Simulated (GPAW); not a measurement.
# NbAl3 (P1) in GPAW: single point with PBEsol

Aim: the single point of NbAl3 with PBEsol.

Program: GPAW 26.7.0. These are calculated values, not measurements. Logs are shortened: lines on timing, memory, paths and dates and some standing lists are left out, and cuts for length are marked. The log counts tension as positive stress, the text compression.

## 1. The cell of the first run

The typed cell holds 4 atoms: a = 5.077 Å, b = 5.077 Å, c = 5.077 Å, α = 135.63°, β = 135.63°, γ = 64.55°.

The cell comes from a database or a generator and needn't be the stable form of this composition.

## 2. Single point, PBEsol (atoms moved at random, drawn with an rms of 0.05 Å)

Input file run.py:

```python
from ase import Atoms
from ase.dft.bandgap import bandgap
from ase.io import write
from ase.units import GPa
from ase.parallel import parprint
from gpaw import GPAW, PW, setup_paths

setup_paths.insert(0, '.')

atoms = Atoms(['Nb', 'Al', 'Al', 'Al'],
              cell=[[-1.9169829227, 1.9169829227, 4.2924503537],
                    [1.9169829227, -1.9169829227, 4.2924503537],
                    [1.9169829227, 1.9169829227, -4.2924503537]],
              scaled_positions=[[0.012524, -0.006512, 0.001621],
                                [0.266756, 0.778599, 0.540491],
                                [0.747673, 0.253498, 0.506682],
                                [0.5226, 0.505094, 0.019887]],
              pbc=True)

calc = GPAW(mode=PW(600),
            xc='PBEsol',
            kpts={'size': (10, 10, 10), 'gamma': True},
            occupations={'name': 'fermi-dirac', 'width': 0.05},
            nbands=24,
            convergence={'density': 1e-05, 'energy': 1e-05},
            maxiter=150,
            txt='gpaw.txt')
atoms.calc = calc
energy = atoms.get_potential_energy()
forces = atoms.get_forces()
stress = atoms.get_stress()
calc.write('gs.gpw')
write('result.traj', atoms)
parprint(f'Energy: {energy:.6f} eV')
parprint('Forces (eV/A):')
parprint(forces.round(4))
parprint('Stress (GPa):', (stress / GPa).round(3))
parprint('Fermi level:', round(calc.get_fermi_level(), 4), 'eV')
parprint(f'Gap: {bandgap(calc)[0]:.4f} eV, direct: {bandgap(calc, direct=True)[0]:.4f} eV')
```

Potentials or basis: PAW data sets generated in the run's folder for this functional, pw.

On the command line:

```
$ gpaw-setup -f PBEsol Al Nb
$ OMP_NUM_THREADS=1 mpirun -n 4 gpaw python run.py
```

gpaw.txt:

```text
__  _  _
 | _ |_)|_||  |
 |__||  | ||/\| - 26.7.0

Input parameters:
  mode=PW(ecut=600.0),
  convergence={'density': 1e-05, 'energy': 1e-05},
  kpts=MonkhorstPack(size=(10, 10, 10), gamma=True),
  maxiter=150,
  nbands=24,
  occupations=Occupations(name='fermi-dirac', width=0.05),
  xc=XC(name='PBEsol')

Diagonalizing LCAO Hamiltonian
Converting LCAO to pw mode

       Al
         Al

            Al

       Nb

Atoms  # Å, Bohr magnetons
|   | symbol |         x |        y |        z |    initial magnetic moments |
|---|--------|-----------|----------|----------|-----------------------------|
| 0 |     Nb | -0.033384 | 0.039599 | 0.018848 | ( 0.0000,  0.0000,  0.0000) |
| 1 |     Al |  2.017306 | 0.054918 | 2.167104 | ( 0.0000,  0.0000,  0.0000) |
| 2 |     Al |  0.023976 | 1.918626 | 2.122569 | ( 0.0000,  0.0000,  0.0000) |
| 3 |     Al |  0.004564 | 0.071682 | 4.325962 | ( 0.0000,  0.0000,  0.0000) |

Unit cell  # Å
| periodic |         x |         y |         z |  lengths |     angles |
|----------|-----------|-----------|-----------|----------|------------|
|      yes | -1.916983 |  1.916983 |  4.292450 | 5.076887 | 135.631005 |
|      yes |  1.916983 | -1.916983 |  4.292450 | 5.076887 | 135.631005 |
|      yes |  1.916983 |  1.916983 | -4.292450 | 5.076887 |  64.551326 |

Number of symmetries: 1
Symmetry operations  # r_c * U_cc + t_c -> r_c
|   | kind |            matrix            |
|---|------|------------------------------|
| 0 |  E   |  1, 0, 0,  0, 1, 0,  0, 0, 1 |

BZ-sampling:
  Number of BZ points: 1000
  Number of IBZ points: 504

  Monkhorst-Pack size: [10, 10, 10]
  Monkhorst-Pack shift: [0.05, 0.05, 0.05]

K-points  # in reciprocal-cell coordinates
|     |                                coordinates |     weight |
|-----|--------------------------------------------|------------|
|   0 | (  0.00000000,   0.00000000,   0.00000000) | 0.00100000 |
|   1 | (  0.00000000,   0.00000000,   0.10000000) | 0.00200000 |
|   2 | (  0.00000000,   0.00000000,   0.20000000) | 0.00200000 |
|   3 | (  0.00000000,   0.00000000,   0.30000000) | 0.00200000 |
|   4 | (  0.00000000,   0.00000000,   0.40000000) | 0.00200000 |
|   5 | (  0.00000000,   0.00000000,   0.50000000) | 0.00100000 |
|   6 | (  0.00000000,   0.10000000,  -0.40000000) | 0.00200000 |
|   7 | (  0.00000000,   0.10000000,  -0.30000000) | 0.00200000 |
|   8 | (  0.00000000,   0.10000000,  -0.20000000) | 0.00200000 |
|   9 | (  0.00000000,   0.10000000,  -0.10000000) | 0.00200000 |
| ... |                                            |            |
| 503 | (  0.50000000,   0.50000000,   0.50000000) | 0.00100000 |

Plane wave coefficients: 2123
Cutoff: 600.0 eV

Spin-components: 1 (collinear spins)
Bands:           24
Projectors:      21
Spin-degeneracy: 2
Datatype:        complex128

Parallelization:
  kpt:    4
  domain: 1
  band:   1

Density:
  Valence electrons: 22.0
  Components: 1
  Grid points: [30 30 30]
  Charge: 0.0  # |e|

Potential:
  Grid points: [30 30 30]

species:
  Nb:
    name:    Niobium
    Z:       41.0
    valence: 13
    core:    28
    charge:  0.0  # [|e|]
    compensation charges:
      type: gauss
      rc: 0.40  # [Å]
      lmax: 2
    cutoffs:
      filter: 2.35  # [Å]
      core: 1.51  # [Å]
    projectors
    | kind |    occ | energy [eV] | rcut [Å] |
    |------|--------|-------------|----------|
    |   4s |  2.000 |     -58.318 |    1.323 |
    |   5s |  1.000 |      -4.011 |    1.323 |
    |   4p |  6.000 |     -34.497 |    1.323 |
    |   5p |  0.000 |      -1.086 |    1.323 |
    |   4d |  4.000 |      -3.056 |    1.244 |
    |    d |        |      24.155 |    1.244 |

    Using partial waves for Nb as LCAO basis

  Al:
    name:    Aluminium
    Z:       13.0
    valence: 3
    core:    10
    charge:  0.0  # [|e|]
    compensation charges:
      type: gauss
      rc: 0.34  # [Å]
      lmax: 2
    cutoffs:
      filter: 1.91  # [Å]
      core: 2.36  # [Å]
    projectors
    | kind |    occ | energy [eV] | rcut [Å] |
    |------|--------|-------------|----------|
    |   3s |  2.000 |      -7.715 |    1.085 |
    |   3p |  1.000 |      -2.689 |    1.085 |
    |    s |        |      19.497 |    1.085 |
    |    p |        |      24.522 |    1.085 |
    |    d |        |       0.000 |    1.085 |

    Using partial waves for Al as LCAO basis

Reference energy: -123618.995179  # eV

eigensolver:
  PPCG
  Converge bands: occupied
  niter=2

density mixing:
  MSR1-Mixer
  Pratt-step length: 0.05
  Maximum mixing coefficient: 0.75
  Old densities: 10
  SVD Regularization: 0.005
  Good broyden scale: 1.0
  Trust region scale: 1.0
  Backstep threshold: 4.0
  History deletion threshold: 6.0
  Fourier metric: weight=20.0, sigma=0.015

occupation numbers:
  Fermi-Dirac:
    width: 0.0500  # eV

poisson solver:
  ecut: 4800.0  # eV

xc functional:
  name: PBEsol with 2 nearest neighbor stencil

convergence criteria:
[... 6 lines left out ...]
|iter     | |      energy | eigst |  dens |
|---------|-|-------------|-------|-------|
|iter:   1| |  -25.987779 | +0.12 |       |
|iter:   2| |  -25.665932 | -2.24 | -0.93 |
|iter:   3| |  -24.977882 | -1.28 | -0.97 |
|iter:   4| |  -24.961955 | -2.88 | -1.41 |
|iter:   5| |  -24.955261 | -2.87 | -1.68 |
|iter:   6| |  -24.954958 | -4.11 | -2.40 |
|iter:   7| |  -24.954945 | -5.38 | -3.03 |
|iter:   8| |  -24.954945c| -6.94 | -3.84 |
|iter:   9| |  -24.954945c| -8.08c| -4.21 |
|iter:  10| |  -24.954945c| -8.24c| -4.91 |
|iter:  11| |  -24.954945c| -9.34c| -5.69c|

Converged in 11 steps
Energy contributions relative to reference atoms: (reference = -123618.995179)

Energy contributions:
  Kinetic:          17.420346
  Coulomb:         -14.695780
  Zero:             -0.059654
  External:          0.000000
  Xc:              -27.617711
  Entropy:          -0.004291
  Spinorbit:         0.000000
  ----------------------------
  Free energy:     -24.957090
  Extrapolated:    -24.954945

dipole moment: (3.704761, -23.497588, 23.306609)  # |e|*Ang

Fermi level: 8.849
Eigenvalues  # (at kpt = [0.000, 0.000, 0.000])
| band index |      eig [eV] | occ [0-2] |
|------------|---------------|-----------|
|          0 |       -45.608 |     2.000 |
|        ... |               |           |
|          2 |       -21.847 |     2.000 |
|          3 |       -21.690 |     2.000 |
|          4 |        -1.581 |     2.000 |
|          5 |         5.027 |     2.000 |
|          6 |         6.014 |     2.000 |
|          7 |         6.151 |     2.000 |
[... 8 lines left out ...]
|         16 |        13.351 |     0.000 |
|         17 |        13.503 |     0.000 |
|        ... |               |           |
|         23 |        22.429 |     0.000 |

No gap
No difference between direct/indirect transitions

Forces  # eV/Ang
|        x |        y |        z |
|----------|----------|----------|
|  0.70869 |  0.17231 | -0.23871 |  # Nb   0
| -0.75229 | -0.27227 |  0.02708 |  # Al   1
|  0.21512 |  0.40418 |  0.32097 |  # Al   2
| -0.17152 | -0.30421 | -0.10934 |  # Al   3

Stress tensor  # eV/Ang^3
|         x |         y |         z |
|-----------|-----------|-----------|
|  0.001637 | -0.002187 | -0.001677 |
| -0.002187 |  0.004242 |  0.001268 |
| -0.001677 |  0.001268 |  0.001461 |

# Writing to gs.gpw (mode='')
```

Run time: 8 min. Hardware: 4 MPI ranks of Intel Xeon at 2.50GHz (Skylake/Cascade Lake), shared host; peak memory 0.36 GiB.

Results:

| Item | Value |
| --- | --- |
| Free energy | -24.9571 eV |
| Pressure | -0.4 GPa |
| Largest force | 0.801 eV/Å |
| Band gap on the k mesh | none (metal or under the smearing width) |

Forces on the atoms (eV/Å):
```
Nb   0.709  0.172 -0.239
Al  -0.752 -0.272  0.027
Al   0.215  0.404  0.321
Al  -0.172 -0.304 -0.109
```

Levels at points of the mesh, in eV from the Fermi level:
```csv
k point,band 8,band 9,band 10,band 11,band 12,band 13,band 14,band 15
"(0.00, 0.00, 0.00)",-2.70,-2.11,-2.06,0.05,1.59,1.66,1.85,2.21
"(0.00, 0.00, 0.50)",-4.00,-2.86,-2.66,-2.05,1.56,1.71,2.64,2.90
"(0.00, 0.50, 0.00)",-3.05,-2.15,-1.20,-0.38,1.53,2.02,2.70,2.92
"(0.00, 0.50, 0.50)",-3.05,-2.16,-1.26,-0.31,1.50,1.97,2.69,2.86
"(0.50, 0.00, 0.00)",-3.05,-2.11,-1.33,-0.30,1.49,1.71,2.74,2.87
"(0.50, 0.00, 0.50)",-3.04,-2.07,-1.31,-0.37,1.52,1.65,2.84,2.85
"(0.50, 0.50, 0.00)",-3.98,-2.87,-2.67,-2.04,1.56,1.71,2.63,2.93
"(0.50, 0.50, 0.50)",-1.21,-1.10,-0.93,-0.13,-0.07,0.22,3.02,5.18
```
